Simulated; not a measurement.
# Te2W: the cell at several levels of theory, part 3 of 3

Plane waves. The steps go on from the part before.

## 4. PBE-D4: cell and atoms

input.yaml

```yaml
crystal:
  lattice:
    - [3.4998983346, 0.0, 0.0]
    - [-1.7499491673, 3.0310008684, 0.0]
    - [0.0, 0.0, 13.7428106924]
  atoms:
    - { symbol: Te, position: [0.3333333333, 0.6666666667, 0.8828370503] }
    - { symbol: Te, position: [0.6666666667, 0.3333333333, 0.1171629497] }
    - { symbol: Te, position: [0.6666666667, 0.3333333333, 0.3828370503] }
    - { symbol: Te, position: [0.3333333333, 0.6666666667, 0.6171629497] }
    - { symbol: W, position: [0.3333333333, 0.6666666667, 0.25] }
    - { symbol: W, position: [0.6666666667, 0.3333333333, 0.75] }
kpoints:
  mp_grid: { grid: [12, 12, 2] }
hamiltonian:
  xc: pbe
  dispersion: d4
scf:
  occupations: { method: fermi_dirac, width: 0.02 }
relax:
  f_tol: 0.005
  cell: {}
output:
  write_density: true
  write_potential: true
  elf: true
  volumetric_format: npy
```

Started as:

```
$ dft run input.yaml --threads 4 --pin off --max-ram 5529MiB --backend cpu --events-out ev --progress --plain --runs-dir out
```

Standard output:

```text
Warning: RAYON_NUM_THREADS=4 ignored (pool sized by the plan → 4); use --threads N
Engine: dft, aarch64-unknown-linux-gnu
Pseudopotentials: kind: paw
Pseudopotential: Te, paw, valence charge 16, recommended cutoff 420 eV (normal), Te.paw
Pseudopotential: W, paw, valence charge 14, recommended cutoff 420 eV (normal), W.paw
Functional definition: PBE
  parameter kappa = 0.804
  parameter beta = 0.06672455060314922
  exchange = pbe_x(kappa = kappa, mu = beta*pi^2/3)
  correlation = pbe_c(beta = beta)
Crystal: 6 atoms, lattice volume = 145.786 Å³
Basis set: ecut = 420 eV, 2835 PW (Γ), exchange–correlation on 48×48×192 points (8 copies of the dense FFT grid, shifted against one another)
Bands: 56, of which v1, the nominal top of the filled ones, is band 46 counted from 1 (45 counted from 0)
Symmetry: 24 space group operations
Space group: P63/mmc (ITA 194), of the structure as read, at distance tolerance 5.3e-5 Å
k-points: 38 of 288
Non-local potential: Te, projectors of the file, l = 0: 2, l = 1: 2, l = 2: 2, l = 3: 2
Non-local potential: W, projectors of the file, l = 0: 3, l = 1: 2, l = 2: 2, l = 3: 1
PAW form: soft (Blöchl's): semilocal exchange-correlation on the pseudo side does not see the compensation charge
PAW one-centre angular grid: Te, 590 points (default); XC on 64 Gauss nodes
PAW one-centre angular grid: W, 590 points (default); XC on 64 Gauss nodes
Initial density: superposition of atomic densities (neutral atoms: chi_scale 0, normalization atom), corrected by the library's trained network
Initial wavefunctions: pseudopotential atomic-orbital guess
Functional: x = pbe(κ = 0.804, μ = 0.2195149727645171), c = pbe(β = 0.06672455060314922)
SCF iter   1: F=—  HF=-48693.226529 eV  |F-HF|=—  |Δ(HF+E_count)|=         —  Δρ=4.04e-3  dr2=8.57e-3  ethr=1.77e-3  ⟨swp⟩=7.5  Hψ=9483  notcnv=0  defer=3
preconditioner: auto → Resta (q_TF=auto, 2.527 Å⁻¹)  ε∞=6.6  [insulator: Δε(μ)=0.770 eV  Ē_g=7.803 eV  σ=0.020 eV  W_gap=1.00  n_scr=52 (ndim 8)  ℏωp=18.5 eV  f_vac=0.013  D(μ)=0.00/eV (n_scr^D=0)  ε∞_Penn≈6.6]
SCF iter   2: F=—  HF=-48693.234029 eV  |F-HF|=—  |Δ(HF+E_count)|=   7.50e-3  Δρ=2.35e-3  dr2=2.59e-3  ethr=9.32e-6  ⟨swp⟩=2.0  Hψ=4466  notcnv=0  defer=111
SCF iter   3: F=—  HF=-48693.238082 eV  |F-HF|=—  |Δ(HF+E_count)|=   4.05e-3  Δρ=7.93e-4  dr2=1.25e-3  ethr=2.81e-6  ⟨swp⟩=2.0  Hψ=2915  notcnv=0  defer=111
SCF iter   4: F=—  HF=-48693.238379 eV  |F-HF|=—  |Δ(HF+E_count)|=   2.98e-4  Δρ=1.08e-4  dr2=2.00e-5  ethr=1.36e-6  ⟨swp⟩=2.0  Hψ=2533  notcnv=0  defer=111
SCF iter   5: F=—  HF=-48693.238385 eV  |F-HF|=—  |Δ(HF+E_count)|=   5.42e-6  Δρ=4.39e-5  dr2=3.86e-6  ethr=2.17e-8  ⟨swp⟩=2.0  Hψ=2695  notcnv=0  defer=111
SCF iter   6: F=—  HF=-48693.238389 eV  |F-HF|=—  |Δ(HF+E_count)|=   4.59e-6  Δρ=1.24e-5  dr2=2.82e-7  ethr=4.19e-9  ⟨swp⟩=2.0  Hψ=2698  notcnv=0  defer=111
SCF iter   7: F=-48693.238390 eV  HF=-48693.238390 eV  |F-HF|=1.53e-9  |Δ(HF+E_count)|=   1.08e-7  Δρ=4.20e-6  dr2=3.39e-8  ethr=1.09e-10  ⟨swp⟩=9.1  Hψ=12705  notcnv=0
SCF 1 converged in 7 iterations: F = -48693.238390 eV  dr2 = 3.39e-8
relax step   1: F+E_penalty+E_count = -48693.23838953 eV  Δ(F+E_penalty+E_count) = +0.000e0 eV  max|allowed force component| = 1.668e-3 eV/Å  Δτ_max = 0.0000 Å  P = +0.017 GPa  Ω = 145.786 Å³  (7 SCF iters, dr2 threshold 1.00e-7 eV, accepted)
Crystal: 6 atoms, lattice volume = 146.131 Å³
Basis set: ecut = 420 eV, 2837 PW (Γ), exchange–correlation on 48×48×192 points (8 copies of the dense FFT grid, shifted against one another)
Initial density: handed on by an earlier stage of this run
Initial wavefunctions: those handed on with the density
iter 1 solved again at ethr=1.07e-7 eV; its pass at ethr=3.10e-3 eV (dr2=9.82e-5 eV) is discarded
SCF iter   1: F=—  HF=-48693.238300 eV  |F-HF|=—  |Δ(HF+E_count)|=         —  Δρ=2.59e-4  dr2=9.83e-5  ethr=1.07e-7  ⟨swp⟩=3.0  Hψ=10152  notcnv=0
preconditioner: auto → Resta (q_TF=auto, 2.526 Å⁻¹)  ε∞=6.6  [insulator: Δε(μ)=0.778 eV  Ē_g=7.799 eV  σ=0.020 eV  W_gap=1.00  n_scr=52 (ndim 8)  ℏωp=18.4 eV  f_vac=0.010  D(μ)=0.00/eV (n_scr^D=0)  ε∞_Penn≈6.6]
SCF iter   2: F=—  HF=-48693.238294 eV  |F-HF|=—  |Δ(HF+E_count)|=   6.92e-6  Δρ=1.35e-4  dr2=1.82e-5  ethr=1.07e-7  ⟨swp⟩=2.0  Hψ=2269  notcnv=0
SCF iter   3: F=—  HF=-48693.238286 eV  |F-HF|=—  |Δ(HF+E_count)|=   7.35e-6  Δρ=7.14e-5  dr2=5.86e-6  ethr=1.97e-8  ⟨swp⟩=2.1  Hψ=2348  notcnv=0
SCF iter   4: F=—  HF=-48693.238273 eV  |F-HF|=—  |Δ(HF+E_count)|=   1.28e-5  Δρ=1.05e-5  dr2=2.93e-7  ethr=6.37e-9  ⟨swp⟩=2.1  Hψ=2587  notcnv=0
SCF iter   5: F=—  HF=-48693.238273 eV  |F-HF|=—  |Δ(HF+E_count)|=   6.25e-8  Δρ=4.01e-6  dr2=3.59e-8  ethr=3.19e-10  ⟨swp⟩=2.0  Hψ=2801  notcnv=0
SCF iter   6: F=-48693.238274 eV  HF=-48693.238274 eV  |F-HF|=1.19e-9  |Δ(HF+E_count)|=   2.72e-8  Δρ=9.26e-7  dr2=2.19e-9  ethr=1.19e-11  ⟨swp⟩=8.3  Hψ=11735  notcnv=0
SCF 2 converged in 6 iterations: F = -48693.238274 eV  dr2 = 2.19e-9
relax step   2: F+E_penalty+E_count = -48693.23827350 eV  Δ(F+E_penalty+E_count) = +1.160e-4 eV  max|allowed force component| = 1.323e-2 eV/Å  Δτ_max = 0.0048 Å  P = +0.005 GPa  Ω = 146.131 Å³  energy of the carried Pulay correction = -8.027e-5 eV  (6 SCF iters, dr2 threshold 1.10e-8 eV, rejected (line search))
Crystal: 6 atoms, lattice volume = 145.857 Å³
iter 1 solved again at ethr=6.67e-8 eV; its pass at ethr=3.10e-3 eV (dr2=6.14e-5 eV) is discarded
SCF iter   1: F=—  HF=-48693.238430 eV  |F-HF|=—  |Δ(HF+E_count)|=         —  Δρ=1.95e-4  dr2=5.87e-5  ethr=6.67e-8  ⟨swp⟩=3.0  Hψ=9642  notcnv=0
preconditioner: auto → Resta (q_TF=auto, 2.527 Å⁻¹)  ε∞=6.6  [insulator: Δε(μ)=0.770 eV  Ē_g=7.802 eV  σ=0.020 eV  W_gap=1.00  n_scr=52 (ndim 8)  ℏωp=18.4 eV  f_vac=0.010  D(μ)=0.00/eV (n_scr^D=0)  ε∞_Penn≈6.6]
SCF iter   2: F=—  HF=-48693.238426 eV  |F-HF|=—  |Δ(HF+E_count)|=   3.53e-6  Δρ=9.72e-5  dr2=9.63e-6  ethr=6.38e-8  ⟨swp⟩=2.0  Hψ=2309  notcnv=0
SCF iter   3: F=—  HF=-48693.238416 eV  |F-HF|=—  |Δ(HF+E_count)|=   1.01e-5  Δρ=5.43e-5  dr2=2.90e-6  ethr=1.05e-8  ⟨swp⟩=2.0  Hψ=2408  notcnv=0
SCF iter   4: F=—  HF=-48693.238402 eV  |F-HF|=—  |Δ(HF+E_count)|=   1.39e-5  Δρ=6.66e-6  dr2=1.08e-7  ethr=3.15e-9  ⟨swp⟩=2.0  Hψ=2640  notcnv=0
SCF iter   5: F=—  HF=-48693.238402 eV  |F-HF|=—  |Δ(HF+E_count)|=   1.25e-8  Δρ=2.47e-6  dr2=1.31e-8  ethr=1.17e-10  ⟨swp⟩=2.2  Hψ=2991  notcnv=0
SCF iter   6: F=—  HF=-48693.238402 eV  |F-HF|=—  |Δ(HF+E_count)|=   8.27e-9  Δρ=6.21e-7  dr2=1.19e-9  ethr=1.43e-11  ⟨swp⟩=2.0  Hψ=2808  notcnv=0
SCF iter   7: F=-48693.238402 eV  HF=-48693.238402 eV  |F-HF|=2.91e-11  |Δ(HF+E_count)|=  9.02e-10  Δρ=1.56e-7  dr2=3.80e-11  ethr=1.00e-12  ⟨swp⟩=5.4  Hψ=10703  notcnv=0
SCF 3 converged in 7 iterations: F = -48693.238402 eV  dr2 = 3.80e-11
relax step   3: F+E_penalty+E_count = -48693.23840204 eV  Δ(F+E_penalty+E_count) = -1.251e-5 eV  max|allowed force component| = 5.834e-3 eV/Å  Δτ_max = 0.0011 Å  P = +0.003 GPa  Ω = 145.857 Å³  energy of the carried Pulay correction = -1.726e-5 eV  (7 SCF iters, accepted)
Crystal: 6 atoms, lattice volume = 145.990 Å³
iter 1 solved again at ethr=4.84e-9 eV; its pass at ethr=3.10e-3 eV (dr2=4.45e-6 eV) is discarded
SCF iter   1: F=—  HF=-48693.238383 eV  |F-HF|=—  |Δ(HF+E_count)|=         —  Δρ=6.67e-5  dr2=5.04e-6  ethr=4.84e-9  ⟨swp⟩=3.0  Hψ=9823  notcnv=0
preconditioner: auto → Resta (q_TF=auto, 2.526 Å⁻¹)  ε∞=6.6  [insulator: Δε(μ)=0.774 eV  Ē_g=7.799 eV  σ=0.020 eV  W_gap=1.00  n_scr=52 (ndim 8)  ℏωp=18.4 eV  f_vac=0.010  D(μ)=0.00/eV (n_scr^D=0)  ε∞_Penn≈6.6]
SCF iter   2: F=—  HF=-48693.238380 eV  |F-HF|=—  |Δ(HF+E_count)|=   3.83e-6  Δρ=3.53e-5  dr2=1.44e-6  ethr=4.84e-9  ⟨swp⟩=2.1  Hψ=2346  notcnv=0
SCF iter   3: F=—  HF=-48693.238379 eV  |F-HF|=—  |Δ(HF+E_count)|=   1.19e-7  Δρ=1.55e-5  dr2=3.74e-7  ethr=1.56e-9  ⟨swp⟩=2.0  Hψ=2530  notcnv=0
SCF iter   4: F=—  HF=-48693.238379 eV  |F-HF|=—  |Δ(HF+E_count)|=   3.57e-8  Δρ=2.35e-6  dr2=1.13e-8  ethr=4.07e-10  ⟨swp⟩=2.0  Hψ=2592  notcnv=0
SCF iter   5: F=-48693.238379 eV  HF=-48693.238379 eV  |F-HF|=2.04e-10  |Δ(HF+E_count)|=  9.68e-10  Δρ=7.64e-7  dr2=1.17e-9  ethr=2.31e-12  ⟨swp⟩=8.0  Hψ=12095  notcnv=0
SCF 4 converged in 5 iterations: F = -48693.238379 eV  dr2 = 1.17e-9
relax step   4: F+E_penalty+E_count = -48693.23837945 eV  Δ(F+E_penalty+E_count) = +2.259e-5 eV  max|allowed force component| = 1.651e-3 eV/Å  Δτ_max = 0.0012 Å  P = -0.016 GPa  Ω = 145.990 Å³  energy of the carried Pulay correction = -4.742e-5 eV  (5 SCF iters, dr2 threshold 2.13e-9 eV, accepted)
Initial wavefunctions: pseudopotential atomic-orbital guess (no wavefunctions were taken with the density)
iter 1 solved again at ethr=7.95e-8 eV; its pass at ethr=3.10e-3 eV (dr2=7.32e-5 eV) is discarded
SCF iter   1: F=—  HF=-48693.238441 eV  |F-HF|=—  |Δ(HF+E_count)|=         —  Δρ=2.61e-6  dr2=2.59e-9  ethr=7.95e-8  ⟨swp⟩=3.8  Hψ=14853  notcnv=0
eigensolver tolerance schedule: the retry pair's looser diagonalisation over-reported the residual by 28213.82 of it (diagonalisation noise at 2.62 of the residual, at the tolerance the schedule requests for it); recorded, not acted on — ethr = c·dr2/N_el stays at c = 1.0e-1
preconditioner: auto → Resta (q_TF=auto, 2.526 Å⁻¹)  ε∞=6.6  [insulator: Δε(μ)=0.774 eV  Ē_g=7.800 eV  σ=0.020 eV  W_gap=1.00  n_scr=52 (ndim 8)  ℏωp=18.4 eV  f_vac=0.010  D(μ)=0.00/eV (n_scr^D=0)  ε∞_Penn≈6.6]
SCF iter   2: F=—  HF=-48693.238428 eV  |F-HF|=—  |Δ(HF+E_count)|=   1.32e-5  Δρ=1.41e-6  dr2=1.15e-9  ethr=2.82e-12  ⟨swp⟩=4.0  Hψ=5752  notcnv=0
SCF iter   3: F=—  HF=-48693.238428 eV  |F-HF|=—  |Δ(HF+E_count)|=  6.18e-10  Δρ=5.17e-7  dr2=3.16e-10  ethr=1.25e-12  ⟨swp⟩=3.0  Hψ=3935  notcnv=0
SCF iter   4: F=—  HF=-48693.238428 eV  |F-HF|=—  |Δ(HF+E_count)|=  1.24e-10  Δρ=1.57e-7  dr2=9.14e-11  ethr=1.00e-12  ⟨swp⟩=1.3  Hψ=2141  notcnv=0
SCF iter   5: F=-48693.238428 eV  HF=-48693.238428 eV  |F-HF|=7.28e-12  |Δ(HF+E_count)|=  2.18e-11  Δρ=7.24e-8  dr2=1.13e-11  ethr=1.00e-12  ⟨swp⟩=6.8  Hψ=9112  notcnv=0
SCF 5 converged in 5 iterations: F = -48693.238428 eV  dr2 = 1.13e-11
relax step   5: F+E_penalty+E_count = -48693.23842805 eV  Δ(F+E_penalty+E_count) = -4.861e-5 eV  max|allowed force component| = 1.649e-3 eV/Å  Δτ_max = 0.0000 Å  P = -0.016 GPa  Ω = 145.990 Å³  stress off target by 2.16e-2 GPa  SCF on the basis re-selected at this cell (its energy is not comparable with the rows above)  (5 SCF iters)
basis re-selected at this cell: Δ(F+E_penalty+E_count) = -4.861e-5 eV, ΔP = -0.000 GPa vs the last step (what re-selecting the basis moved, of the pressure what is left beyond the Pulay correction that the steps carried, after the strain that the cell walked since its last selection, with what the two solves' SCF thresholds leave and, on support functions, any second-order correction that the steps lacked; it is no measure of the basis error at this ecutwfc). This SCF's stress stands 2.16e-2 GPa from its target on what of the cell is left free (relax.cell.stress_tol is 5.00e-2 GPa) and its largest allowed force component is 1.65e-3 eV/Å (relax.f_tol is 5.00e-3 eV/Å): within both
SCF converged after 5 iterations
Free energy (F): -48693.238428 eV
Harris-Foulkes:  -48693.238428 eV  (|F-HF|=7.28e-12)
Internal energy: -48693.238428 eV  (E = F + TS)
E sigma→0 (E₀):  -48693.238428 eV
Fermi energy:    13.840417 eV
--- Per-component energies (eV) ---
  E_band       = -1160.301642
  E_kinetic    = 1628.649453
  E_local      = -6568.011079  (includes V_loc(G=0)·N_el)
  E_nonlocal   = -1236.545145
  E_hartree    = 3843.208366
  E_xc         = -1033.021516
  E_vxc        = -897.134076  (∫ρ·V_xc dr)
  E_paw        = -35776.951294  (= ΣΔE_a)
  E_vpaw       = -1773.676861  (= ΣTr[D̂ρ^β])
  E_aug_tail   = -0.000779  (compensation charges beyond the density's cutoff)
  E_ewald      = -9547.051544
  E_disp       = -3.514889  (pairwise vdW)
  E_smearing   = -0.000000  (= −TS)
  E_closure    = 0.000000  (closes the sum)
  Σ components = -48693.238428   (vs F -48693.238428, Δ=0.00e0)
--- Forces (eV/Å), atoms counted from 1 ---
  atom   1  Te    -0.00000000     0.00000000     0.00164943
  atom   2  Te     0.00000000    -0.00000000    -0.00164943
  atom   3  Te    -0.00000000    -0.00000000     0.00164943
  atom   4  Te     0.00000000     0.00000000    -0.00164943
  atom   5  W      0.00000000     0.00000000    -0.00000000
  atom   6  W      0.00000000    -0.00000000     0.00000000
  max |Σ_I F_I| component: 5.78e-18 eV/Å
--- Stress (GPa, compression-positive) ---
       -0.021635       0.000000      -0.000000
        0.000000      -0.021635      -0.000000
       -0.000000      -0.000000      -0.005867
  P = ⅓ Tr σ = -0.0164 GPa (-0.164 kbar)
--- Band table (eV; the first three rows and the last of 38) ---
  k-point 0: bands = ["-60.5046", "-60.5046", "-24.7849", "-24.7849", "-24.7391", "-24.7391", "-24.7391", "-24.7391", "-23.3466", "-23.3466", "-23.3462", "-23.3462", "-23.3346", "-23.3346", "-23.3344", "-23.3344", "-23.2916", "-23.2916", "-23.2891", "-23.2891", "-23.2849", "-23.2830", "-23.2770", "-23.2770", "-23.2767", "-23.2751", "-23.2751", "-23.2748", "-0.0930", "0.2816", "0.9096", "1.5509", "6.7726", "8.2918", "9.8920", "11.5470", "11.5470", "11.5700", "11.5700", "12.2605", "12.4553", "12.4553", "12.5124", "12.5124", "13.0340", "13.4368", "16.4058", "16.4058", "16.5631", "16.5631", "16.5723", "16.5723", "16.9181", "16.9181", "18.5509", "19.2756"]
  k-point 1: bands = ["-60.5046", "-60.5046", "-24.7849", "-24.7849", "-24.7391", "-24.7391", "-24.7391", "-24.7391", "-23.3464", "-23.3464", "-23.3464", "-23.3464", "-23.3345", "-23.3345", "-23.3345", "-23.3345", "-23.2904", "-23.2904", "-23.2904", "-23.2904", "-23.2841", "-23.2841", "-23.2760", "-23.2760", "-23.2760", "-23.2760", "-23.2757", "-23.2757", "0.0492", "0.0492", "1.2680", "1.2680", "7.3621", "7.3621", "11.1198", "11.1198", "11.5582", "11.5582", "11.5582", "11.5582", "12.4840", "12.4840", "12.4840", "12.4840", "13.3404", "13.3404", "16.4357", "16.4357", "16.4357", "16.4357", "16.7928", "16.7928", "16.7928", "16.7928", "19.0073", "19.0073"]
  k-point 2: bands = ["-60.5044", "-60.5044", "-24.7863", "-24.7863", "-24.7459", "-24.7459", "-24.7412", "-24.7412", "-23.3452", "-23.3451", "-23.3448", "-23.3447", "-23.3353", "-23.3352", "-23.3337", "-23.3335", "-23.2918", "-23.2903", "-23.2892", "-23.2880", "-23.2841", "-23.2835", "-23.2767", "-23.2763", "-23.2760", "-23.2759", "-23.2744", "-23.2740", "0.0130", "0.3872", "0.9857", "1.6156", "6.8964", "8.4115", "9.8583", "11.2629", "11.3032", "11.6292", "11.6619", "12.0279", "12.2970", "12.2975", "12.3650", "12.4303", "13.2082", "13.3161", "16.0950", "16.1711", "16.2137", "16.3031", "16.3358", "16.4746", "16.7236", "16.7349", "19.0451", "19.7240"]
  k-point 37: bands = ["-60.5002", "-60.5002", "-24.8206", "-24.8206", "-24.8077", "-24.8077", "-24.8067", "-24.8067", "-23.3345", "-23.3345", "-23.3332", "-23.3332", "-23.3308", "-23.3308", "-23.3201", "-23.3201", "-23.2970", "-23.2970", "-23.2968", "-23.2968", "-23.2646", "-23.2646", "-23.2641", "-23.2641", "-23.2622", "-23.2622", "-23.2556", "-23.2556", "2.7298", "2.7298", "2.9187", "2.9187", "8.1433", "8.1433", "8.3822", "8.3822", "9.1401", "9.1401", "9.4402", "9.4402", "10.5273", "10.5273", "11.2181", "11.2181", "13.2408", "13.2408", "14.5446", "14.5446", "15.2067", "15.2067", "16.1876", "16.1876", "17.0505", "17.0505", "18.4613", "18.4613"]
--- Relaxed structure (4 steps of the walk, 3 accepted, 1 SCFs on fresh bases) ---
  F+E_penalty+E_count = -48693.23842805 eV   max|allowed force component| = 1.649e-3 eV/Å   (the final SCF, on the basis selected at the relaxed cell)
  cell:  # Å, volume = 145.9901 Å³
    - [3.4999422871317876, -1.3661098424799349e-33, -3.4152746061998373e-34]
    - [-1.7499711435658938, 3.031038932435538, 4.665351872968872e-34]
    - [-1.3410524503459417e-33, 1.3410524503459417e-33, 13.761663198148629]
  atoms:
    - { symbol: Te, position: [0.33333333333333326, 0.6666666666666665, 0.8826646305697112] }
    - { symbol: Te, position: [0.6666666666666665, 0.33333333333333326, 0.11733536943028886] }
    - { symbol: Te, position: [0.6666666666666665, 0.33333333333333326, 0.3826646305697111] }
    - { symbol: Te, position: [0.33333333333333326, 0.6666666666666665, 0.6173353694302889] }
    - { symbol: W, position: [0.33333333333333326, 0.6666666666666665, 0.25] }
    - { symbol: W, position: [0.6666666666666665, 0.33333333333333326, 0.7500000000000001] }
```

Wall time 15 s (4 threads of Arm Neoverse V2, shared host); peak memory 0.65 GiB.

The path of the relaxation:

| step | energy change (meV/atom) | largest force (eV/Å) | pressure (GPa) | volume (Å³/atom) |
| --- | --- | --- | --- | --- |
| 1 | 0.0 | 0.0017 | 0.02 | 24.298 |
| 2* | 0.0 | 0.0132 | 0.01 | 24.355 |
| 3 | 0.0 | 0.0058 | 0.00 | 24.310 |
| 4 | 0.0 | 0.0017 | -0.02 | 24.332 |
| 5 | 0.0 | 0.0016 | -0.02 | 24.332 |

A star marks a trial step that the optimiser took back.

The table lists every geometry solved, with passes on a fresh basis, whose energies don't compare exactly with the rows above.

```
                         before     after   change
                a (Å)     3.500     3.500  +0.00 %
                c (Å)    13.743    13.762  +0.14 %
     volume (Å³/atom)    24.298    24.332  +0.14 %
shortest distance (Å)     2.723     2.723  +0.00 %
          space group  P6_3/mmc  P6_3/mmc     same
```

## 5. All levels compared

What follows sums up all 3 parts.

```
       level  a (Å)   c (Å)  volume (Å³/atom)  space group  SCF geometries
  PBE-D3(BJ)  3.500  13.743            24.298     P6_3/mmc               8
r2SCAN+rVV10  3.539  14.206            25.684     P6_3/mmc               6
      PBE-D4  3.500  13.762            24.332     P6_3/mmc               5
```

What this shows: The first relaxation changed the volume by -10.6 % from the start. PBE-D3(BJ) gives the smallest cell and r2SCAN+rVV10 the largest; they differ by 5.7 % in volume, a mean of 1.9 % in length.
